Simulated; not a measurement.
## Several inputs for SiP2

Cell: a structure deposited in the COD.

Space group Pa-3 (No. 205); a = 5.6820 Å.

| site | Wyckoff | site symmetry | x | y | z |
| --- | --- | --- | --- | --- | --- |
| Si | 4a | .-3. | 0.0000 | 0.0000 | 0.0000 |
| P | 8c | .3. | 0.3800 | 0.3800 | 0.3800 |

One atom of each set is listed.

Reference run. All values are calculated (DFT, PBE, plane waves and PAW, scalar-relativistic, 420 eV cutoff, Γ-centred 6×6×6 k-points, Fermi–Dirac smearing 0.05 eV), not measured.

It gives V_zz (10²¹ V/m²) P 7.27 (η 0.00), among others. Each of these runs changes the input as listed (caps on SCF iterations aside):

A. scf.mixing.algorithm: not typed → anderson; scf.mixing.beta: not typed → 0.7
B. crystal.symmetry: not typed → {detect: false}; scf.convergence.dr2_threshold: not typed → 1e-05; scf.mixing.preconditioner: not typed → kerker_dos

Question: How does each run end, and how far do the gradients move?

Answer: 

```csv
run,P V_zz (η),"largest change of a gradient tensor, all atoms",note
A,7.27 (0.00),0.00,converged
B,7.27 (0.00),0.00,converged
```

None of them moves a gradient tensor by more than 0.01.

On the reference run: The largest force is 1.5 eV/Å, so the atoms aren't at the calculated equilibrium and relaxing them would move these values. The run finds no gap above 0.1 eV (a metal, or nearly one), so the gradients can move by 10 % or more with the k-mesh.

Time and hardware: 3 timed runs behind this (inputs of 12 atoms) took 15 to 77 s of wall time each, on one thread of Intel Xeon Platinum 8488C (Sapphire Rapids). Launch command: `dft run input.yaml --threads 1 --pin off --max-ram 2560MiB --backend cpu --events-out ev --progress --plain --runs-dir out`. The hosts were shared with other jobs. The program was a development build.
